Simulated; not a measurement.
# ¹⁷O NMR of the central transition in Sb2O3

Cell: an entry of the Crystallography Open Database (COD) whose atoms were relaxed with PBE, the cell held.

Space group Fd-3m:1 (No. 227); a = 11.1519 Å.

| site | Wyckoff | site symmetry | x | y | z |
| --- | --- | --- | --- | --- | --- |
| Sb | 32e | .3m | 0.8836 | 0.8836 | 0.3836 |
| O | 48f | 2.mm | 0.1903 | 0.5000 | 0.0000 |

One atom of each set is listed; the run and its k-mesh use a cell of 20 atoms with edges of 7.89, 7.89, 7.89 Å.

Level of theory: DFT, PBE, plane waves and PAW, scalar-relativistic, 420 eV cutoff, Γ-centred 3×3×3 k-points, Fermi–Dirac smearing 0.02 eV.

¹⁷O has I = 5/2 and Q = -25.58 mb (Pyykkö 2018); at 16.4 T its Larmor frequency is ν₀ = 94.7 MHz. Only the quadrupole interaction is simulated: positions count from each site's isotropic chemical shift, and J coupling is left out, as are shift anisotropy and dipolar coupling, which fast spinning averages.

(1) Simulate the second-order pattern (fast magic-angle spinning, Gaussian broadening 0.3 kHz) of site O (2 Sb at 2.01 Å, angle 132°).

Results:

(1) The calculation gives C_Q = -5.89 MHz and η = 0.87, so ν_Q = 0.883 MHz and the centre of gravity lies at -29.0 ppm (-2.75 kHz).

```json
{"offset (kHz)": "-6.543", "height": "0"}
{"offset (kHz)": "-6.365", "height": "1"}
{"offset (kHz)": "-6.187", "height": "4"}
{"offset (kHz)": "-6.010", "height": "9"}
{"offset (kHz)": "-5.832", "height": "13"}
{"offset (kHz)": "-5.654", "height": "18"}
{"offset (kHz)": "-5.477", "height": "19"}
{"offset (kHz)": "-5.299", "height": "20"}
{"offset (kHz)": "-5.121", "height": "21"}
{"offset (kHz)": "-4.944", "height": "22"}
{"offset (kHz)": "-4.766", "height": "23"}
{"offset (kHz)": "-4.588", "height": "24"}
{"offset (kHz)": "-4.410", "height": "25"}
{"offset (kHz)": "-4.233", "height": "26"}
{"offset (kHz)": "-4.055", "height": "28"}
{"offset (kHz)": "-3.877", "height": "30"}
{"offset (kHz)": "-3.700", "height": "34"}
{"offset (kHz)": "-3.522", "height": "49"}
{"offset (kHz)": "-3.344", "height": "79"}
{"offset (kHz)": "-3.166", "height": "100"}
{"offset (kHz)": "-2.989", "height": "100"}
{"offset (kHz)": "-2.811", "height": "97"}
{"offset (kHz)": "-2.633", "height": "87"}
{"offset (kHz)": "-2.456", "height": "70"}
{"offset (kHz)": "-2.278", "height": "60"}
{"offset (kHz)": "-2.100", "height": "53"}
{"offset (kHz)": "-1.922", "height": "48"}
{"offset (kHz)": "-1.745", "height": "45"}
{"offset (kHz)": "-1.567", "height": "42"}
{"offset (kHz)": "-1.389", "height": "39"}
{"offset (kHz)": "-1.212", "height": "37"}
{"offset (kHz)": "-1.034", "height": "35"}
{"offset (kHz)": "-0.856", "height": "34"}
{"offset (kHz)": "-0.679", "height": "32"}
{"offset (kHz)": "-0.501", "height": "31"}
{"offset (kHz)": "-0.323", "height": "29"}
{"offset (kHz)": "-0.145", "height": "24"}
{"offset (kHz)": "0.032", "height": "11"}
{"offset (kHz)": "0.210", "height": "1"}
{"offset (kHz)": "0.388", "height": "0"}
```

Without spin–orbit coupling (the program notes it for Sb) the gradients can shift by some per cent, and by up to a factor of two, as the program warns.

Time and hardware: a run of the calculation behind this (20 atoms in its input) needed 42 s (wall time) on one thread of Arm Neoverse V1. Launch command: `dft run input.yaml --threads 1 --pin off --max-ram 2560MiB --backend cpu --events-out ev --progress --plain --runs-dir out`. The host was shared, and the program was a development build.
